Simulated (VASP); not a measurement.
# Zr (Im-3m) in VASP: a series of runs

One crystal, Zr, is run at these levels: SCAN+D4+U, vdW-DF2, PBE+D3(BJ)+U, PBEsol, RPBE; tasks: relaxation of cell and atoms, density of states, electron localisation function, band structure.

All numbers are computed with VASP 6.6.1; they aren't measurements. Logs are shortened: lines on timing, memory, paths and dates and some standing lists are left out, and cuts for length are marked.

### Step 1. The structure

The structure is cubic, space group Im-3m (No. 229). The conventional cell has a = 3.620 Å, b = 3.620 Å, c = 3.620 Å, α = 90.00°, β = 90.00°, γ = 90.00°. Zr (site symmetry m-3m) has 8 Zr at 3.14 Å as nearest neighbours.

This isn't the form of Zr at room conditions, which is hcp.

### Step 2. Relaxation of cell and atoms, SCAN+D4+U, collinear spin, ferromagnetic start (volume scaled by 1.08)

File run.py:

```python
from ase.calculators.vasp import Vasp
from ase.spacegroup import crystal

atoms = crystal(
    ['Zr'],
    basis=[[0.0, 0.0, 0.0]],
    spacegroup=229,
    setting=1,
    cellpar=[3.71406776, 3.71406776, 3.71406776, 90.0, 90.0, 90.0],
    primitive_cell=True,
)
atoms.set_initial_magnetic_moments([0.5])
calc = Vasp(
    directory='calc',
    xc='scan',
    pp='PBE',
    setups='recommended',
    prec='Accurate',
    encut=600,
    ediff=1e-07,
    ismear=0,
    sigma=0.05,
    lreal=False,
    lasph=True,
    nelm=60,
    algo='Normal',
    isif=3,
    lwave=False,
    lcharg=False,
    ispin=2,
    lorbit=11,
    lmaxmix=4,
    ldautype=2,
    ldauprint=1,
    lmixtau=True,
    ivdw=13,
    ibrion=2,
    nsw=40,
    ediffg=-0.01,
    ldau_luj={'Zr': {'L': 2, 'U': 4, 'J': 0}},
    kpts=[10, 10, 10],
    gamma=True,
)
atoms.calc = calc

print('energy (eV):', atoms.get_potential_energy())
print('free energy (eV):', atoms.get_potential_energy(force_consistent=True))
print('forces (eV/A):')
print(atoms.get_forces())
print('stress (eV/A^3, Voigt):', atoms.get_stress())
print('Fermi level (eV):', calc.get_fermi_level())
print('moment (muB):', atoms.get_magnetic_moment())
print('site moments (muB):', atoms.get_magnetic_moments())
print('cell (A, degrees):', atoms.cell.cellpar())
print('volume (A^3):', atoms.get_volume())
print('scaled positions:')
print(atoms.get_scaled_positions())
```

Potentials or basis: VASP PAW PBE potentials, release 64 (Zr_sv).

On the command line:

```sh
> python run.py
```

Output:

```text
energy (eV): -28.22095583
free energy (eV): -28.2214674
forces (eV/A):
[[ 0. -0.  0.]]
stress (eV/A^3, Voigt): [ 0.00028821  0.00028821  0.00028821 -0.          0.         -0.        ]
Fermi level (eV): 8.00103774
moment (muB): 1.5419694
site moments (muB): [0.845]
cell (A, degrees): [  3.23631689   3.23631689   3.23631689 109.47122063 109.47122063
 109.47122063]
volume (A^3): 26.093433532834222
scaled positions:
[[0. 0. 0.]]
```

OUTCAR:

```text
ENCUT = 600.000000
   EDIFF = 1.00e-07
   EDIFFG = -1.00e-02
   METAGGA = SCAN
   PREC = Accurate
   IBRION = 2
   ISIF = 3
   ISMEAR = 0
   ISPIN = 2
   LORBIT = 11
   NELM = 60
   NSW = 40
   IVDW = 13
   LASPH = .TRUE.
   LREAL = .FALSE.

 ion  position               nearest neighbor table
   1  0.000  0.000  0.000-

  LATTYP: Found a body centered cubic cell.
 ALAT       =     3.7140677600

  Lattice vectors:

 A1 = (  -1.8570338800,   1.8570338800,   1.8570338800)
 A2 = (   1.8570338800,  -1.8570338800,   1.8570338800)
 A3 = (   1.8570338800,   1.8570338800,  -1.8570338800)

Analysis of symmetry for initial positions (statically):
=====================================================================
 Subroutine PRICEL returns:
 Original cell was already a primitive cell.

 Routine SETGRP: Setting up the symmetry group for a
 body centered cubic supercell.

 Subroutine GETGRP returns: Found 48 space group operations
 (whereof 48 operations were pure point group operations)
 out of a pool of 48 trial point group operations.

The static configuration has the point symmetry O_h .

Analysis of symmetry for dynamics (positions and initial velocities):
=====================================================================
 Subroutine PRICEL returns:
 Original cell was already a primitive cell.

 Routine SETGRP: Setting up the symmetry group for a
 body centered cubic supercell.

 Subroutine GETGRP returns: Found 48 space group operations
 (whereof 48 operations were pure point group operations)
 out of a pool of 48 trial point group operations.

The dynamic configuration has the point symmetry O_h .

Analysis of structural, dynamic, and magnetic symmetry:
=====================================================================
 Subroutine PRICEL returns:
 Original cell was already a primitive cell.

 Routine SETGRP: Setting up the symmetry group for a
 body centered cubic supercell.

 Subroutine GETGRP returns: Found 48 space group operations
 (whereof 48 operations were pure point group operations)
 out of a pool of 48 trial point group operations.

The overall configuration has the point symmetry O_h .

 Subroutine INISYM returns: Found 48 space group operations
 (whereof 48 operations are pure point group operations),
 and found     1 'primitive' translations

----------------------------------------------------------------------------------------

                                     Primitive cell

  volume of cell :      25.6165

  direct lattice vectors                    reciprocal lattice vectors
    -1.857033880  1.857033880  1.857033880     0.000000000  0.269246569  0.269246569
[... 163 lines left out ...]
  0.0282  0.0000 -0.0000  0.0000  0.0000
  0.0000  0.0282  0.0000  0.0000  0.0000
 -0.0000  0.0000  0.1060 -0.0000  0.0000
  0.0000  0.0000 -0.0000  0.0282  0.0000
  0.0000  0.0000  0.0000  0.0000  0.1060

 occupancies and eigenvectors

  o =  0.0282  v =  0.0000  0.0000  0.0000  0.0000  0.0000  0.9994 -0.0293  0.0000 -0.0167 -0.0000      0.0000  0.0000  0.0000  0.0000  0.0000  0.0000  0.0000  0.0000  0.0000  0.0000
  o =  0.0282  v =  0.0000  0.0000  0.0000  0.0000  0.0000 -0.0290 -0.9994 -0.0000  0.0175  0.0000      0.0000  0.0000  0.0000  0.0000  0.0000  0.0000  0.0000  0.0000  0.0000  0.0000
  o =  0.0282  v =  0.0000  0.0000  0.0000  0.0000  0.0000  0.0172  0.0170  0.0000  0.9997 -0.0000      0.0000  0.0000  0.0000  0.0000  0.0000  0.0000  0.0000  0.0000  0.0000  0.0000
  o =  0.1060  v =  0.0000  0.0000  0.0000  0.0000  0.0000 -0.0000 -0.0000  0.9968 -0.0000 -0.0802      0.0000  0.0000  0.0000  0.0000  0.0000  0.0000  0.0000  0.0000  0.0000  0.0000
  o =  0.1060  v =  0.0000  0.0000  0.0000  0.0000  0.0000  0.0000 -0.0000  0.0802  0.0000  0.9968      0.0000  0.0000  0.0000  0.0000  0.0000  0.0000  0.0000  0.0000  0.0000  0.0000
  o =  0.1279  v =  0.0000  0.0000  0.9168  0.0000  0.3993  0.0000  0.0000  0.0000  0.0000  0.0000      0.0000  0.0000  0.0000  0.0000  0.0000  0.0000  0.0000  0.0000  0.0000  0.0000
  o =  0.1279  v =  0.0000 -0.0000 -0.3993  0.0000  0.9168  0.0000  0.0000  0.0000  0.0000  0.0000      0.0000  0.0000  0.0000  0.0000  0.0000  0.0000  0.0000  0.0000  0.0000  0.0000
  o =  0.2780  v =  0.0000  0.1645 -0.0000 -0.9864  0.0000  0.0000  0.0000  0.0000  0.0000  0.0000      0.0000  0.0000  0.0000  0.0000  0.0000  0.0000  0.0000  0.0000  0.0000  0.0000
  o =  0.2780  v =  1.0000  0.0000  0.0000  0.0000  0.0000  0.0000  0.0000  0.0000  0.0000  0.0000      0.0000  0.0000  0.0000  0.0000  0.0000  0.0000  0.0000  0.0000  0.0000  0.0000
  o =  0.2780  v =  0.0000  0.9864 -0.0000  0.1645  0.0000  0.0000  0.0000  0.0000  0.0000  0.0000      0.0000  0.0000  0.0000  0.0000  0.0000  0.0000  0.0000  0.0000  0.0000  0.0000

 number of electron      12.0000000 magnetization       1.5419694

 Free energy of the ion-electron system (eV)
  ---------------------------------------------------
  ext. energy  EPLUGINS =         0.00000000
  ---------------------------------------------------
  free energy    TOTEN  =       -28.17335063 eV

  energy without entropy =      -28.17232749  energy(sigma->0) =      -28.17283906

 E-fermi :   8.0010     XC(G=0): -11.3139

 val. band max:        7.9782382715   @ k =  -0.4000   0.4000   0.2000
 cond. band min:       8.0575327627   @ k =  -0.2000   0.2000   0.1000
 fundamental gap:      0.0792944912
 Fermi energy:         8.0010377420

 spin component 1

 k-point     1 :       0.0000    0.0000    0.0000
  band No.  band energies     occupation
      1     -43.6420      1.00000
      2     -20.5258      1.00000
      3     -20.5256      1.00000
      4     -20.5242      1.00000
      5       1.6268      1.00000
      6       8.3086      0.00000
      7       8.3087      0.00000
      8       8.3095      0.00000
      9      11.7699      0.00000
     10      11.7708      0.00000
[... 618 lines left out ...]
--------------------------------------- Ionic step        3  -------------------------------------------

------------------------ aborting loop because EDIFF is reached ----------------------------------------

 total charge

# of ion       s       p       d       tot
------------------------------------------
    1        2.215   5.975   1.364   9.555

 magnetization (x)

# of ion       s       p       d       tot
------------------------------------------
    1        0.017   0.047   0.781   0.845

  DFT-D4 for vdW energy calculation
  ---------------------------------------------------------------------------------------------
  Edisp (eV):   -0.04812

  FORCE on cell =-STRESS in cart. coord.  units (eV):
  Direction    XX          YY          ZZ          XY          YZ          ZX
  --------------------------------------------------------------------------------------
  -------------------------------------------------------------------------------------
  Total      -0.00752    -0.00752    -0.00752     0.00000     0.00000    -0.00000
  in kB      -0.46177    -0.46177    -0.46177     0.00000     0.00000    -0.00000
  external pressure =       -0.46 kB  Pullay stress =        0.00 kB

 VOLUME and BASIS-vectors are now :
 -----------------------------------------------------------------------------
  energy-cutoff  :      600.00
  volume of cell :       26.09
      direct lattice vectors                 reciprocal lattice vectors
    -1.868488430  1.868488430  1.868488430     0.000000000  0.267595984  0.267595984
     1.868488430 -1.868488430  1.868488430     0.267595984  0.000000000  0.267595984
     1.868488430  1.868488430 -1.868488430     0.267595984  0.267595984  0.000000000

  length of vectors
     3.236316893  3.236316893  3.236316893     0.378437870  0.378437870  0.378437870

 FORCES acting on ions
    electron-ion (+dipol)            ewald-force                    non-local-force                 convergence-correction
 -----------------------------------------------------------------------------------------------
   -.378E-15 -.457E-15 0.304E-15   -.154E-14 0.152E-14 0.376E-16   0.157E-19 0.224E-19 -.224E-19   0.195E-13 0.614E-14 0.200E-13
 -----------------------------------------------------------------------------------------------
   -.377E-15 -.467E-15 0.328E-15   -.154E-14 0.152E-14 0.376E-16   0.157E-19 0.224E-19 -.224E-19   0.195E-13 0.614E-14 0.200E-13

 POSITION                                       TOTAL-FORCE (eV/Angst)
 -----------------------------------------------------------------------------------
      0.00000      0.00000      0.00000         0.000000     -0.000000      0.000000
 -----------------------------------------------------------------------------------
    total drift:                                0.000000      0.000000      0.000000

--------------------------------------------------------------------------------------------------------

  FREE ENERGIE OF THE ION-ELECTRON SYSTEM (eV)
  ---------------------------------------------------
  free  energy   TOTEN  =       -28.2214673990 eV

  energy  without entropy=      -28.2204442636  energy(sigma->0) =      -28.22095583
 d Force = 0.0000000E+00[ 0.000E+00, 0.000E+00]  d Energy = 0.3245134E-02-0.325E-02
 d Force = 0.0000000E+00[ 0.000E+00, 0.000E+00]  d Ewald  = 0.6953957E+01-0.695E+01

--------------------------------------------------------------------------------------------------------

--------------------------------------------------------------------------------------------------------

--------------------------------------------------------------------------------------------------------

 reached required accuracy - stopping structural energy minimisation

 total charge

# of ion       s       p       d       tot
------------------------------------------
    1        2.215   5.975   1.364   9.555

 magnetization (x)

# of ion       s       p       d       tot
------------------------------------------
    1        0.017   0.047   0.781   0.845

=======================================================================
```

INCAR:

```text
ENCUT = 600.000000
SIGMA = 0.050000
EDIFF = 1.00e-07
EDIFFG = -1.00e-02
ALGO = Normal
METAGGA = SCAN
PREC = Accurate
IBRION = 2
ISIF = 3
ISMEAR = 0
ISPIN = 2
LDAUPRINT = 1
LDAUTYPE = 2
LMAXMIX = 4
LORBIT = 11
NELM = 60
NSW = 40
IVDW = 13
LASPH = .TRUE.
LCHARG = .FALSE.
LWAVE = .FALSE.
LMIXTAU = .TRUE.
LREAL = .FALSE.
LDAU = .TRUE.
LDAUL = 2
LDAUU = 4.000
LDAUJ = 0.000
MAGMOM = 1*0.5000
```

Run time: 8.5 min. Hardware: 1 thread of AMD EPYC 9R45 (Zen 5), shared host; peak memory 0.17 GiB.

Results:

```yaml
Free_energy: -28.2215 eV
Relaxed_volume: 26.09 Å³/atom
Relaxed_cell: a = 3.236 Å, b = 3.236 Å, c = 3.236 Å, α = 109.47°, β = 109.47°, γ = 109.47°
Space_group_after_relaxing_to_0.05_Å: Im-3m (No. 229)
Energy_gained_by_relaxing: 2.5 meV/atom
Ionic_steps: 3
Pressure_after_relaxing: 0.0 GPa
Band_gap_on_the_k_mesh: none (metal or under the smearing width)
Net_moment: 1.54 μB per cell
Site_moments: Zr +0.84 μB
Valence_electrons_inside_the_program's_atomic_spheres: Zr 9.55
Dispersion_energy_per_atom: -0.048 eV
```

Step by step:
```csv
step,energy change (eV),largest force (eV/Å),pressure (GPa),volume (Å³)
1,0.0000,0.0000,1.70,25.62
2,0.0007,0.0000,-1.88,26.64
3,-0.0025,0.0000,-0.05,26.09
```

Final structure:
```
Zr
1.0
    -1.86849    1.86849    1.86849
     1.86849   -1.86849    1.86849
     1.86849    1.86849   -1.86849
Zr
1
Direct
  0.00000 0.00000 0.00000
```

Levels at points of the mesh, in eV from the Fermi level:
Spin up:
| k point | band 5 | band 6 | band 7 | band 8 | band 9 | band 10 |
| --- | --- | --- | --- | --- | --- | --- |
| (0.00, 0.00, 0.00) | -6.37 | 0.31 | 0.31 | 0.31 | 3.77 | 3.77 |
| (0.50, 0.00, 0.00) | -3.31 | -1.31 | 0.25 | 3.37 | 4.37 | 5.19 |
| (0.50, 0.50, 0.50) | -2.24 | -2.24 | 4.58 | 4.58 | 4.58 | 5.59 |
Spin down:
```tsv
k point	band 1	band 2	band 3	band 4	band 5	band 6	band 7	band 8	band 9	band 10
(0.00, 0.00, 0.00)	-51.00	-27.79	-27.79	-27.79	-5.36	3.06	3.06	3.06	4.29	4.29
(0.50, 0.00, 0.00)	-50.91	-28.42	-27.98	-27.80	-1.80	1.06	1.24	4.65	5.17	7.58
(0.50, 0.50, 0.50)	-50.85	-28.21	-28.21	-28.21	-1.71	-1.71	6.98	6.98	6.98	7.48
```

Eigenvalues of the final occupation matrices:
| site | spin | trace | eigenvalues |
| --- | --- | --- | --- |
| site 1 d | 1 | 1.09 | 0.13 0.13 0.28 0.28 0.28 |
| site 1 d | 2 | 0.30 | 0.03 0.03 0.03 0.11 0.11 |

Caveat: the PAW data sets were made with another functional, which shifts forces and pressure a little; pairwise dispersion overbinds metals, which lowers pressure and volume; the U is typed as a test and isn't derived for this compound. Zero-point motion and thermal expansion aren't in these numbers.

### Step 3. Density of states, vdW-DF2

File run.py:

```python
from ase.calculators.vasp import Vasp
from ase.dft.dos import DOS
from ase.io import read

atoms = read('Zr.xyz')
calc = Vasp(
    directory='calc',
    xc='vdw-df2',
    pp='PBE',
    setups='gw',
    prec='Accurate',
    encut=550,
    ediff=0.001,
    ismear=0,
    sigma=0.05,
    lreal=False,
    lasph=True,
    nelm=100,
    algo='Normal',
    isif=2,
    lwave=False,
    lcharg=False,
    lmaxmix=4,
    lorbit=10,
    amix=0.6,
    kpts=[10, 10, 10],
    gamma=False,
)
atoms.calc = calc

print('energy (eV):', atoms.get_potential_energy())
print('free energy (eV):', atoms.get_potential_energy(force_consistent=True))
print('forces (eV/A):')
print(atoms.get_forces())
print('stress (eV/A^3, Voigt):', atoms.get_stress())
print('Fermi level (eV):', calc.get_fermi_level())
dos = DOS(calc, width=0.05, window=(-10, 10), npts=301)
print('E - E_F (eV), DOS (1/eV)')
for e, g in zip(dos.get_energies(), dos.get_dos()):
    print(f'{e:8.3f} {g:10.4f}')
```

File Zr.xyz:

```xyz
1
Lattice="-1.8100000000 1.8100000000 1.8100000000 1.8100000000 -1.8100000000 1.8100000000 1.8100000000 1.8100000000 -1.8100000000" Properties=species:S:1:pos:R:3 pbc="T T T"
Zr     0.0000000000      0.0000000000      0.0000000000
```

Potentials or basis: VASP PAW PBE potentials, release 64 (Zr_sv_GW).

On the command line:

```sh
> python run.py
```

Output:

```text
<dir> UserWarning: vdW has been enabled, however no location for the vdw_kernel.bindat file has been specified. Set ASE_VASP_VDW environment variable to copy the vdW kernel.
  warnings.warn(
energy (eV): -6.95696836
free energy (eV): -6.95786625
forces (eV/A):
[[ 0. -0.  0.]]
stress (eV/A^3, Voigt): [-0.0037824 -0.0037824 -0.0037824  0.         0.        -0.       ]
Fermi level (eV): 8.55665315
E - E_F (eV), DOS (1/eV)
 -10.000     0.0000
  -9.933     0.0000
  -9.867     0.0000
  -9.800     0.0000
  -9.733     0.0000
  -9.667     0.0000
[... 293 lines left out ...]
   9.933     0.0000
  10.000     0.0000
```

Run time: 12 s. Hardware: 1 thread of AMD EPYC 9R45 (Zen 5), shared host; peak memory 0.25 GiB.

The run converged, but some of its settings lie outside the range that counts as converged (typed here: EDIFF = 0.001; shifted = yes; AMIX = 0.6), so its numbers aren't taken as properties of the crystal.

What came out:

```yaml
Free_energy: -6.9579 eV
Pressure: 0.6 GPa
Valence_electrons_inside_the_program's_atomic_spheres: Zr 8.94
```

Caveat: the PAW data sets were made with another functional, which shifts forces and pressure a little.

### Step 4. Electron localisation function, PBE+D3(BJ)+U, collinear spin, ferromagnetic start (volume scaled by 1.15)

File INCAR:

```
  PREC = Accurate
  ENCUT = 500
  EDIFF = 1E-6
  ISMEAR = 1
  SIGMA = 0.2
  LREAL = F
  LASPH = T
  NELM = 60
  ALGO = Fast
  ISIF = 2
  LWAVE = F
  LCHARG = T
  ISPIN = 2
  MAGMOM = 0.5
  LORBIT = 11
  LMAXMIX = 4
  LDAU = T
  LDAUTYPE = 2
  LDAUL = 2
  LDAUU = 3
  LDAUJ = 0
  LDAUPRINT = 1
  GGA = PE
  IVDW = 12
  LELF = T
  NBANDS = 10
```

File KPOINTS:

```
Automatic mesh
0
Gamma
  10 10 10
```

File POSCAR:

```
Zr
1.0
   -1.8963180912      1.8963180912      1.8963180912
    1.8963180912     -1.8963180912      1.8963180912
    1.8963180912      1.8963180912     -1.8963180912
Zr
1
Direct
    0.0000000000      0.0000000000      0.0000000000
```

Potentials or basis: VASP PAW PBE potentials, release 54 (Zr_sv).

On the command line:

```sh
> cat potpaw_PBE.54/Zr_sv/POTCAR > POTCAR
> mpirun -np 1 vasp_std > vasp.out
```

It took 43 s on 1 thread of AMD EPYC 7R13 (Zen 3), shared host; peak memory 0.13 GiB.

It converged, with:

* Free energy: -6.8250 eV
* Pressure: -9.2 GPa
* Band gap on the k mesh: none (metal or under the smearing width)
* Net moment: 0.00 μB per cell
* Valence electrons inside the program's atomic spheres: Zr 9.54
* Dispersion energy per atom: -0.447 eV

Levels at points of the mesh, in eV from the Fermi level:
Spin up:
```csv
k point,band 3,band 4,band 5,band 6,band 7,band 8,band 9,band 10
"(0.00, 0.00, 0.00)",-27.34,-27.34,-5.49,1.22,1.22,1.22,3.33,3.33
"(0.50, 0.00, 0.00)",-27.52,-27.34,-2.47,-0.29,0.63,3.23,3.85,5.49
"(0.50, 0.50, 0.50)",-27.73,-27.73,-1.89,-1.89,4.96,4.96,5.85,5.86
```
Spin down:
```tsv
k point	band 3	band 4	band 5	band 6	band 7	band 8	band 9	band 10
(0.00, 0.00, 0.00)	-27.34	-27.34	-5.49	1.23	1.23	1.23	3.33	3.33
(0.50, 0.00, 0.00)	-27.52	-27.34	-2.46	-0.29	0.63	3.24	3.86	5.50
(0.50, 0.50, 0.50)	-27.73	-27.73	-1.89	-1.89	4.96	5.86	5.86	5.86
```

Eigenvalues of the final occupation matrices:
| site | spin | trace | eigenvalues |
| --- | --- | --- | --- |
| site 1 d | 1 | 0.69 | 0.13 0.13 0.14 0.14 0.14 |
| site 1 d | 2 | 0.68 | 0.13 0.13 0.14 0.14 0.14 |

Caveat: pairwise dispersion overbinds metals, which lowers pressure and volume; the U is typed as a test and isn't derived for this compound. The state reached can hang on the start; a lower one may exist.

(Continued in part 2 of 2.)
